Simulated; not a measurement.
**Zn: one cell under several functionals**

How much do pressure and electronic structure of Zn hang on the functional? The cell is held and solved under LDA, PBEsol, r²SCAN. Some runs scale the volume too.

Program: an electronic-structure code. Level of theory: DFT, scalar-relativistic, functionals as named in each step. These are calculated values, not measurements.

**1. Starting point**

Symmetry: P6_3/mmc, No. 194, hexagonal system. Conventional cell: a = 2.665 Å, b = 2.665 Å, c = 4.947 Å, α = 90.00°, β = 90.00°, γ = 120.00°. Zn (site symmetry -6m2) has 12 Zn at 2.66 to 2.91 Å as nearest neighbours.

Structure file:

```xyz
2
Lattice="2.6648 0.0000 0.0000 -1.3324 2.3078 0.0000 0.0000 0.0000 4.9467" Properties=species:S:1:pos:R:3 pbc="T T T"
Zn    0.0000    1.5385    1.2367
Zn    1.3324    0.7693    3.7100
```

Atoms are numbered in the order of the input: Zn1, Zn2.

**2. LDA, LAPW**

File input.yaml:

```yaml
crystal:
  lattice:
    - [2.6647980532, 0.0, 0.0]
    - [-1.3323990266, 2.30778281, 0.0]
    - [0.0, 0.0, 4.9467]
  atoms:
    - { symbol: Zn, position: [0.3333333333, 0.6666666667, 0.25] }
    - { symbol: Zn, position: [0.6666666667, 0.3333333333, 0.75] }
kpoints:
  mp_grid: { grid: [18, 18, 8] }
  band_path:
    path:
      - [0.0, 0.0, 0.0]
      - [0.5, 0.0, 0.0]
      - [0.3333333333, 0.3333333333, 0.0]
      - [0.0, 0.0, 0.0]
      - [0.0, 0.0, 0.5]
      - [0.5, 0.0, 0.5]
      - [0.3333333333, 0.3333333333, 0.5]
      - [0.0, 0.0, 0.5]
      - [0.5, 0.0, 0.5]
    npoints: 5
scf:
  occupations: { method: fermi_dirac, width: 0.03 }
hamiltonian:
  xc: lda
  pseudopotentials: { kind: all_electron, lapw: { basis_error: 0.00025 } }
output:
  forces: true
  stress: true
  eigenvalues: true
```

What it wrote, shortened:

```text
LAPW: plane waves up to 8.992 Å⁻¹, error target 2.5e-4 eV per atom; small_component_spin mean_spin; Zn in spheres of 1.332 Å, 20 of its electrons in bands, Dirac shells []
[...]
Pseudopotentials: kind: all_electron
Pseudopotential: Zn, LAPW, valence charge 20, Koelling and Harmon's equation, gaussian nucleus
Functional definition: SPW92
[...]
Crystal: 2 atoms, lattice volume = 30.421 Å³
Basis set: ecut = 308.07311828502446 eV, 375 PW (Γ), exchange–correlation at level 2
Bands: 24, of which v1, the nominal top of the filled ones, is band 20 counted from 1 (19 counted from 0)
Symmetry: 24 space group operations
Space group: P63/mmc (ITA 194), of the structure as read, at distance tolerance 3.1e-5 Å
k-points: 185 of 2592
[...]
SCF iter   1: F=—  HF=-97600.894485 eV  |F-HF|=—  |Δ(HF+E_count)|=         —  Δρ=1.91e-2  dr2=6.57e-2  ethr=1.64e-4  ⟨swp⟩=3.0  Hψ=29809  notcnv=0
[...]
SCF iter   8: F=-97600.624339 eV  HF=-97600.624339 eV  |F-HF|=1.84e-8  |Δ(HF+E_count)|=   4.45e-8  Δρ=5.09e-6  dr2=8.20e-9  ethr=5.62e-10  ⟨swp⟩=2.0  Hψ=12787  notcnv=0
[...]
NSCF: frozen V_eff on 41 k-points
SCF converged after 8 iterations
Free energy (F): -97600.624339 eV
[...]
E sigma→0 (E₀):  -97600.623572 eV
Entropy (-TS):   -0.001535 eV (-0.768 meV/atom)
Fermi energy:    13.626417 eV
[...]
--- Forces (eV/Å), atoms counted from 1 ---
  atom   1  Zn     0.00000000     0.00000000     0.00000000
  atom   2  Zn    -0.00000000    -0.00000000     0.00000000
[...]
--- Stress (GPa, compression-positive) ---
      -10.058491       0.000000       0.000000
        0.000000     -10.058491       0.000000
        0.000000       0.000000      -6.423236
  P = ⅓ Tr σ = -8.8467 GPa (-88.467 kbar)
--- Band table (eV; the first three rows and the last of 185) ---
  k-point 0: bands = ["-112.2254", "-112.2244", "-66.8545", "-66.8420", "-66.8299", "-66.8299", "-66.8285", "-66.8285", "3.0729", "4.8473", "5.5478", "5.7753", "5.7753", "5.8253", "5.8253", "6.1596", "6.1596", "6.3703", "6.3703", "9.8924", "10.3875", "26.9424", "30.6236", "30.6803"]
[...]
```

Wall time 34 s (1 thread, shared host).

In short: pressure -8.85 GPa; no gap.

**3. LDA, PAW**

input.yaml, as its differences from that of step 2:

```diff
@@ -26,3 +26,3 @@
   xc: lda
-  pseudopotentials: { kind: all_electron, lapw: { basis_error: 0.00025 } }
+  pseudopotentials: { kind: paw }
 output:
@@ -31 +31,2 @@
   eigenvalues: true
+  efg: { contact_densities: true }
```

What it wrote, shortened:

```text
[...]
Pseudopotentials: kind: paw
Pseudopotential: Zn, paw, valence charge 12, recommended cutoff 420 eV (normal)
[... 1 set-up line as earlier in the session ...]
[...]
Crystal: 2 atoms, lattice volume = 30.421 Å³
Basis set: ecut = 420 eV, 611 PW (Γ)
Bands: 16, of which v1, the nominal top of the filled ones, is band 12 counted from 1 (11 counted from 0)
[... 2 set-up lines as earlier in the session ...]
k-points: 185 of 2592
[...]
SCF iter   1: F=—  HF=-6492.414187 eV  |F-HF|=—  |Δ(HF+E_count)|=         —  Δρ=5.59e-3  dr2=3.37e-3  ethr=1.77e-3  ⟨swp⟩=5.2  Hψ=14761  notcnv=0
[...]
SCF iter   6: F=-6492.413592 eV  HF=-6492.413592 eV  |F-HF|=1.12e-9  |Δ(HF+E_count)|=   3.56e-8  Δρ=7.53e-6  dr2=5.86e-9  ethr=4.17e-10  ⟨swp⟩=5.4  Hψ=13194  notcnv=0
[...]
NSCF: frozen V_eff on 41 k-points
SCF converged after 6 iterations
[...]
--- Forces (eV/Å), atoms counted from 1 ---
  atom   1  Zn     0.00000000     0.00000000     0.00000000
  atom   2  Zn     0.00000000    -0.00000000     0.00000000
[...]
--- Stress (GPa, compression-positive) ---
      -10.065582      -0.000000       0.000000
        0.000000     -10.065582       0.000000
        0.000000       0.000000      -6.416076
  P = ⅓ Tr σ = -8.8491 GPa (-88.491 kbar)
--- PAW observables at the nuclei: V_zz in 10²¹ V/m², potentials from the cell's mean, atoms counted from 1 ---
  atom   1  Zn V_zz =    +3.475081   η = 0.0000   by run symmetry: allowed
            electrostatic potential = -3946.204801 V   contact ρ = 165755.633579 e/Å³
  atom   2  Zn V_zz =    +3.475081   η = 0.0000   by run symmetry: allowed
            electrostatic potential = -3946.204801 V   contact ρ = 165755.633579 e/Å³
--- Band table (eV; the first three rows and the last of 185) ---
  k-point 0: bands = ["0.2299", "1.9948", "2.6913", "2.9183", "2.9183", "2.9682", "2.9682", "3.3019", "3.3019", "3.5122", "3.5122", "7.0463", "7.5429", "24.0914", "27.7760", "27.8323"]
[...]
```

It took 4.8 s on 1 thread, shared host.

Result: pressure -8.85 GPa; no gap; Vzz Zn1 3.48 (η = 0.00) (10²¹ V/m²).

**4. PBEsol, LAPW**

input.yaml, as its differences from that of step 3:

```diff
@@ -25,4 +25,4 @@
 hamiltonian:
-  xc: lda
-  pseudopotentials: { kind: paw }
+  xc: pbesol
+  pseudopotentials: { kind: all_electron, lapw: { basis_error: 0.00025 } }
 output:
@@ -31,2 +31 @@
   eigenvalues: true
-  efg: { contact_densities: true }
```

What it wrote, shortened:

```text
LAPW: plane waves up to 8.987 Å⁻¹, error target 2.5e-4 eV per atom; small_component_spin mean_spin; Zn in spheres of 1.332 Å, 20 of its electrons in bands, Dirac shells []
[...]
[... 2 set-up lines as earlier in the session ...]
Functional definition: PBEsol
[...]
Crystal: 2 atoms, lattice volume = 30.421 Å³
Basis set: ecut = 307.718867907551 eV, 375 PW (Γ), exchange–correlation at level 2
Bands: 24, of which v1, the nominal top of the filled ones, is band 20 counted from 1 (19 counted from 0)
[... 2 set-up lines as earlier in the session ...]
k-points: 185 of 2592
[...]
SCF iter   1: F=—  HF=-97670.053876 eV  |F-HF|=—  |Δ(HF+E_count)|=         —  Δρ=2.00e-2  dr2=7.21e-2  ethr=1.80e-4  ⟨swp⟩=3.0  Hψ=29679  notcnv=0
[...]
SCF iter   8: F=-97669.792259 eV  HF=-97669.792259 eV  |F-HF|=1.88e-8  |Δ(HF+E_count)|=   4.72e-8  Δρ=5.37e-6  dr2=9.49e-9  ethr=6.25e-10  ⟨swp⟩=2.0  Hψ=12779  notcnv=0
[...]
NSCF: frozen V_eff on 41 k-points
SCF converged after 8 iterations
Free energy (F): -97669.792259 eV
[...]
E sigma→0 (E₀):  -97669.791514 eV
Entropy (-TS):   -0.001490 eV (-0.745 meV/atom)
Fermi energy:    13.855500 eV
[...]
--- Forces (eV/Å), atoms counted from 1 ---
  atom   1  Zn     0.00000000     0.00000000     0.00000000
  atom   2  Zn     0.00000000    -0.00000000     0.00000000
[...]
--- Stress (GPa, compression-positive) ---
       -6.075192       0.000000       0.000000
        0.000000      -6.075192       0.000000
        0.000000       0.000000      -3.963924
  P = ⅓ Tr σ = -5.3714 GPa (-53.714 kbar)
--- Band table (eV; the first three rows and the last of 185) ---
[... band rows left out ...]
[...]
```

It took 35 s on 1 thread, shared host.

Read from it: pressure -5.37 GPa; no gap.

**5. PBEsol, PAW**

input.yaml, as its differences from that of step 4:

```diff
@@ -26,3 +26,3 @@
   xc: pbesol
-  pseudopotentials: { kind: all_electron, lapw: { basis_error: 0.00025 } }
+  pseudopotentials: { kind: paw }
 output:
@@ -31 +31,2 @@
   eigenvalues: true
+  efg: { contact_densities: true }
```

What it wrote, shortened:

```text
[...]
[... 3 set-up lines as earlier in the session ...]
[...]
Crystal: 2 atoms, lattice volume = 30.421 Å³
Basis set: ecut = 420 eV, 611 PW (Γ), exchange–correlation on 36×36×72 points (8 copies of the dense FFT grid, shifted against one another)
Bands: 16, of which v1, the nominal top of the filled ones, is band 12 counted from 1 (11 counted from 0)
[... 2 set-up lines as earlier in the session ...]
k-points: 185 of 2592
[...]
SCF iter   1: F=—  HF=-6561.776024 eV  |F-HF|=—  |Δ(HF+E_count)|=         —  Δρ=4.82e-3  dr2=4.01e-3  ethr=1.77e-3  ⟨swp⟩=5.3  Hψ=14757  notcnv=0
[...]
--- Forces (eV/Å), atoms counted from 1 ---
  atom   1  Zn     0.00000000     0.00000000     0.00000000
  atom   2  Zn     0.00000000    -0.00000000     0.00000000
[...]
--- Stress (GPa, compression-positive) ---
       -6.099327       0.000000       0.000000
       -0.000000      -6.099327       0.000000
        0.000000       0.000000      -3.959004
  P = ⅓ Tr σ = -5.3859 GPa (-53.859 kbar)
--- PAW observables at the nuclei: V_zz in 10²¹ V/m², potentials from the cell's mean, atoms counted from 1 ---
  atom   1  Zn V_zz =    +3.462874   η = 0.0000   by run symmetry: allowed
            electrostatic potential = -3946.159900 V   contact ρ = 166280.717382 e/Å³
  atom   2  Zn V_zz =    +3.462874   η = 0.0000   by run symmetry: allowed
            electrostatic potential = -3946.159900 V   contact ρ = 166280.717382 e/Å³
--- Band table (eV; the first three rows and the last of 185) ---
  k-point 0: bands = ["0.4531", "2.2954", "3.0069", "3.2358", "3.2358", "3.2862", "3.2862", "3.6191", "3.6191", "3.8289", "3.8289", "7.2175", "7.8396", "24.3846", "27.9457", "28.1814"]
[...]
```

Run time: 5 s. Hardware: 1 thread, shared host.

Result: pressure -5.39 GPa; no gap; Vzz Zn1 3.46 (η = 0.00) (10²¹ V/m²).

**6. PBEsol, LAPW, volume × 1.04**

File input.yaml:

```yaml
crystal:
  lattice:
    - [2.6998652069, 0.0, 0.0]
    - [-1.3499326034, 2.3381518559, 0.0]
    - [0.0, 0.0, 5.0117956229]
  atoms:
    - { symbol: Zn, position: [0.3333333333, 0.6666666667, 0.25] }
    - { symbol: Zn, position: [0.6666666667, 0.3333333333, 0.75] }
kpoints:
  mp_grid: { grid: [18, 18, 8] }
scf:
  occupations: { method: fermi_dirac, width: 0.03 }
hamiltonian:
  xc: pbesol
  pseudopotentials: { kind: all_electron, lapw: { basis_error: 0.00025 } }
output:
  forces: true
  stress: true
  eigenvalues: true
```

What it wrote, shortened:

```text
LAPW: plane waves up to 8.849 Å⁻¹, error target 2.5e-4 eV per atom; small_component_spin mean_spin; Zn in spheres of 1.350 Å, 20 of its electrons in bands, Dirac shells []
[...]
[... 3 set-up lines as earlier in the session ...]
[...]
Crystal: 2 atoms, lattice volume = 31.638 Å³
Basis set: ecut = 298.3451048290328 eV, 375 PW (Γ), exchange–correlation at level 2
Bands: 24, of which v1, the nominal top of the filled ones, is band 20 counted from 1 (19 counted from 0)
[... 1 set-up line as earlier in the session ...]
Space group: P63/mmc (ITA 194), of the structure as read, at distance tolerance 3.2e-5 Å
k-points: 185 of 2592
[...]
SCF iter   1: F=—  HF=-97669.981660 eV  |F-HF|=—  |Δ(HF+E_count)|=         —  Δρ=1.89e-2  dr2=6.87e-2  ethr=1.71e-4  ⟨swp⟩=3.0  Hψ=29651  notcnv=0
[...]
SCF iter   8: F=-97669.742882 eV  HF=-97669.742882 eV  |F-HF|=1.85e-8  |Δ(HF+E_count)|=   5.01e-8  Δρ=5.48e-6  dr2=1.07e-8  ethr=6.66e-10  ⟨swp⟩=2.0  Hψ=12791  notcnv=0
[...]
SCF converged after 8 iterations
Free energy (F): -97669.742882 eV
[...]
E sigma→0 (E₀):  -97669.742100 eV
Entropy (-TS):   -0.001563 eV (-0.781 meV/atom)
Fermi energy:    13.155767 eV
[...]
--- Forces (eV/Å), atoms counted from 1 ---
  atom   1  Zn     0.00000000     0.00000000    -0.00000000
  atom   2  Zn    -0.00000000    -0.00000000     0.00000000
[...]
--- Stress (GPa, compression-positive) ---
       -8.440294       0.000000      -0.000000
       -0.000000      -8.440294       0.000000
       -0.000000       0.000000      -5.678799
  P = ⅓ Tr σ = -7.5198 GPa (-75.198 kbar)
--- Band table (eV; the first three rows and the last of 185) ---
[... band rows left out ...]
[...]
```

Wall time 32 s (1 thread, shared host).

Result: pressure -7.52 GPa; no gap.

**7. PBEsol, PAW, volume × 1.04**

input.yaml, as its differences from that of step 6:

```diff
@@ -14,3 +14,3 @@
   xc: pbesol
-  pseudopotentials: { kind: all_electron, lapw: { basis_error: 0.00025 } }
+  pseudopotentials: { kind: paw }
 output:
@@ -19 +19,2 @@
   eigenvalues: true
+  efg: { contact_densities: true }
```

What it wrote, shortened:

```text
[...]
[... 3 set-up lines as earlier in the session ...]
[...]
Crystal: 2 atoms, lattice volume = 31.638 Å³
Basis set: ecut = 420 eV, 647 PW (Γ), exchange–correlation on 40×40×72 points (8 copies of the dense FFT grid, shifted against one another)
Bands: 16, of which v1, the nominal top of the filled ones, is band 12 counted from 1 (11 counted from 0)
[... 2 set-up lines as earlier in the session ...]
k-points: 185 of 2592
[...]
SCF iter   1: F=—  HF=-6561.726564 eV  |F-HF|=—  |Δ(HF+E_count)|=         —  Δρ=4.24e-3  dr2=3.29e-3  ethr=1.77e-3  ⟨swp⟩=5.3  Hψ=14802  notcnv=0
[...]
--- Forces (eV/Å), atoms counted from 1 ---
  atom   1  Zn     0.00000000     0.00000000    -0.00000000
  atom   2  Zn     0.00000000    -0.00000000     0.00000000
[...]
--- Stress (GPa, compression-positive) ---
       -8.460545       0.000000      -0.000000
        0.000000      -8.460545      -0.000000
       -0.000000      -0.000000      -5.664742
  P = ⅓ Tr σ = -7.5286 GPa (-75.286 kbar)
--- PAW observables at the nuclei: V_zz in 10²¹ V/m², potentials from the cell's mean, atoms counted from 1 ---
  atom   1  Zn V_zz =    +3.221618   η = 0.0000   by run symmetry: allowed
            electrostatic potential = -3945.549163 V   contact ρ = 166280.779013 e/Å³
  atom   2  Zn V_zz =    +3.221618   η = 0.0000   by run symmetry: allowed
            electrostatic potential = -3945.549163 V   contact ρ = 166280.779013 e/Å³
--- Band table (eV; the first three rows and the last of 185) ---
  k-point 0: bands = ["0.1843", "1.8930", "2.5445", "2.7564", "2.7564", "2.8028", "2.8028", "3.1123", "3.1123", "3.3073", "3.3073", "6.8353", "7.2353", "23.4669", "26.9837", "27.1036"]
[...]
```

Run time: 4.2 s. Hardware: 1 thread, shared host.

In short: pressure -7.53 GPa; no gap; Vzz Zn1 3.22 (η = 0.00) (10²¹ V/m²).

**8. r²SCAN, LAPW**

File input.yaml:

```yaml
crystal:
  lattice:
    - [2.6647980532, 0.0, 0.0]
    - [-1.3323990266, 2.30778281, 0.0]
    - [0.0, 0.0, 4.9467]
  atoms:
    - { symbol: Zn, position: [0.3333333333, 0.6666666667, 0.25] }
    - { symbol: Zn, position: [0.6666666667, 0.3333333333, 0.75] }
kpoints:
  mp_grid: { grid: [18, 18, 8] }
  band_path:
    path:
      - [0.0, 0.0, 0.0]
      - [0.5, 0.0, 0.0]
      - [0.3333333333, 0.3333333333, 0.0]
      - [0.0, 0.0, 0.0]
      - [0.0, 0.0, 0.5]
      - [0.5, 0.0, 0.5]
      - [0.3333333333, 0.3333333333, 0.5]
      - [0.0, 0.0, 0.5]
      - [0.5, 0.0, 0.5]
    npoints: 5
scf:
  occupations: { method: fermi_dirac, width: 0.03 }
hamiltonian:
  xc: r2scan
  pseudopotentials: { kind: all_electron, lapw: { basis_error: 0.00025 } }
output:
  forces: true
  stress: true
  eigenvalues: true
```

What it wrote, shortened:

```text
LAPW: plane waves up to 8.986 Å⁻¹, error target 2.5e-4 eV per atom; small_component_spin mean_spin; Zn in spheres of 1.332 Å, 20 of its electrons in bands, Dirac shells []
[...]
[... 2 set-up lines as earlier in the session ...]
Functional definition: r2SCAN
[...]
Crystal: 2 atoms, lattice volume = 30.421 Å³
Basis set: ecut = 307.6541453300193 eV, 375 PW (Γ), exchange–correlation at level 3
Bands: 24, of which v1, the nominal top of the filled ones, is band 20 counted from 1 (19 counted from 0)
[... 2 set-up lines as earlier in the session ...]
k-points: 185 of 2592
[...]
SCF iter   1: F=—  HF=-97762.438184 eV  |F-HF|=—  |Δ(HF+E_count)|=         —  Δρ=1.70e-2  dr2=5.33e-2  dr2_τ=1.56e-1  ethr=1.33e-4  ⟨swp⟩=3.0  Hψ=29884  notcnv=0
[...]
the basis was enlarged: its passes take 4.1 MiB over the memory plan, 1 of 1 planned eigensolver slots
[...]
SCF iter   8: F=-97762.471905 eV  HF=-97762.471905 eV  |F-HF|=1.11e-7  |Δ(HF+E_count)|=   1.15e-6  Δρ=1.53e-5  dr2=5.52e-8  dr2_τ=4.40e-8  ethr=1.70e-9  ⟨swp⟩=3.0  Hψ=13785  notcnv=0
[...]
NSCF: frozen V_eff on 41 k-points
SCF converged after 8 iterations
Free energy (F): -97762.471905 eV
[...]
E sigma→0 (E₀):  -97762.471156 eV
Entropy (-TS):   -0.001498 eV (-0.749 meV/atom)
Fermi energy:    13.904058 eV
[...]
--- Forces (eV/Å), atoms counted from 1 ---
  atom   1  Zn     0.00000000     0.00000000     0.00000000
  atom   2  Zn    -0.00000000    -0.00000000     0.00000000
[...]
--- Stress (GPa, compression-positive) ---
       -5.430465      -0.000000       0.000000
        0.000000      -5.430465       0.000000
        0.000000       0.000000      -2.599302
  P = ⅓ Tr σ = -4.4867 GPa (-44.867 kbar)
--- Band table (eV; the first three rows and the last of 185) ---
[... band rows left out ...]
[...]
```

It took 39 s on 1 thread, shared host.

In short: pressure -4.49 GPa; no gap.

**9. r²SCAN, PAW**

input.yaml, as its differences from that of step 8:

```diff
@@ -26,3 +26,3 @@
   xc: r2scan
-  pseudopotentials: { kind: all_electron, lapw: { basis_error: 0.00025 } }
+  pseudopotentials: { kind: paw }
 output:
@@ -31 +31,2 @@
   eigenvalues: true
+  efg: { contact_densities: true }
```

What it wrote, shortened:

```text
[...]
[... 1 set-up line as earlier in the session ...]
Pseudopotential: Zn, paw, valence charge 12, recommended cutoff 500 eV (meta_gga)
[... 1 set-up line as earlier in the session ...]
[...]
Crystal: 2 atoms, lattice volume = 30.421 Å³
Basis set: ecut = 500 eV, 775 PW (Γ), exchange–correlation on 80×80×160 points (64 copies of the dense FFT grid, shifted against one another)
Bands: 16, of which v1, the nominal top of the filled ones, is band 12 counted from 1 (11 counted from 0)
[... 2 set-up lines as earlier in the session ...]
k-points: 185 of 2592
[...]
SCF iter   1: F=—  HF=-6651.336278 eV  |F-HF|=—  |Δ(HF+E_count)|=         —  Δρ=2.27e-2  dr2=7.70e-2  dr2_τ=2.05e-3  ethr=1.77e-3  ⟨swp⟩=5.5  Hψ=15749  notcnv=0
[...]
--- Forces (eV/Å), atoms counted from 1 ---
  atom   1  Zn     0.00000000     0.00000000     0.00000000
  atom   2  Zn     0.00000000    -0.00000000     0.00000000
[...]
--- Stress (GPa, compression-positive) ---
       -5.437339      -0.000000       0.000000
        0.000000      -5.437339       0.000000
        0.000000       0.000000      -2.634303
  P = ⅓ Tr σ = -4.5030 GPa (-45.030 kbar)
--- PAW observables at the nuclei: V_zz in 10²¹ V/m², potentials from the cell's mean, atoms counted from 1 ---
  atom   1  Zn V_zz =    +3.934426   η = 0.0000   by run symmetry: allowed
            electrostatic potential = -3946.995948 V   contact ρ = 166462.594944 e/Å³
  atom   2  Zn V_zz =    +3.934426   η = 0.0000   by run symmetry: allowed
            electrostatic potential = -3946.995948 V   contact ρ = 166462.594944 e/Å³
--- Band table (eV; the first three rows and the last of 185) ---
  k-point 0: bands = ["0.0387", "1.9635", "2.7094", "2.9488", "2.9488", "3.0001", "3.0001", "3.3276", "3.3276", "3.5373", "3.5373", "7.1103", "7.7862", "25.1810", "28.7275", "29.2545"]
[...]
```

Run time: 12 s. Hardware: 1 thread, shared host.

Result: pressure -4.50 GPa; no gap; Vzz Zn1 3.93 (η = 0.00) (10²¹ V/m²).

**10. Comparison**

```
                        run  pressure (GPa)  Vzz Zn1 (10²¹ V/m²)  SCF cycles, all passes
                  LDA, LAPW           -8.85                    –                       8
                   LDA, PAW           -8.85                 3.48                       6
               PBEsol, LAPW           -5.37                    –                       8
                PBEsol, PAW           -5.39                 3.46                       6
PBEsol, LAPW, volume × 1.04           -7.52                    –                       8
 PBEsol, PAW, volume × 1.04           -7.53                 3.22                       6
               r²SCAN, LAPW           -4.49                    –                       8
                r²SCAN, PAW           -4.50                 3.93                       6
```

**11. What came out**

```
                             quantity      value
                 pressure, LDA (LAPW)  -8.85 GPa
              pressure, PBEsol (LAPW)  -5.37 GPa
              pressure, r²SCAN (LAPW)  -4.49 GPa
pressure, PBEsol, LAPW, volume × 1.04  -7.52 GPa
```

**Reading.** At the same cell the pressure rises in the order LDA (-8.8 GPa) < PBEsol (-5.4 GPa) < r²SCAN (-4.5 GPa) (LAPW): the lower it is, the smaller the cell that the functional wants. Over the pairs set side by side here (LDA, PBEsol, PBEsol, r²SCAN), PAW stays within 0.02 GPa of LAPW.
